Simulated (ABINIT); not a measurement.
CsI:

```
Cs I
1.0
     4.56670    0.00000    0.00000
     0.00000    4.56670    0.00000
     0.00000    0.00000    4.56670
Cs I
1 1
Direct
  0.00000 0.00000 0.00000
  0.50000 0.50000 0.50000
```

Base run:

| Quantity | Value |
| --- | --- |
| Program | ABINIT 10.8.3 (patched build) |
| Functional | PBE |
| Potentials or basis | JTH PAW PBE v2.0 |
| Cutoff | 544 eV |
| k mesh | 6 × 6 × 6 |
| Occupations | fermi-dirac, width 0.05 eV |
| Spin | spin-orbit coupling, no magnetisation |

Its results: band gap on the k mesh 3.64 eV, direct; pressure 0.7 GPa.

Q: The run is repeated on the same cell with these changes: spin from spin-orbit coupling, no magnetisation to no spin polarisation. What comes out?

A: Band gap on the k mesh 3.88 eV, indirect (least direct gap 3.96 eV); pressure 0.7 GPa.

Spin-orbit coupling splits the band edges, which narrows the gap.

Caveats: spin-orbit coupling is left out, which moves the levels of the heavy elements (some runs).

Wall time of the runs with 2 atoms in the input: PBE band structure, 30 s; PBE band structure with spin-orbit coupling, 2.4 min. They ran on one thread of Arm Neoverse V2. Launch command: `abinit run.abi > log 2>&1`. Each time covers all that its run computed. The hosts were shared with other jobs, which can slow a run.
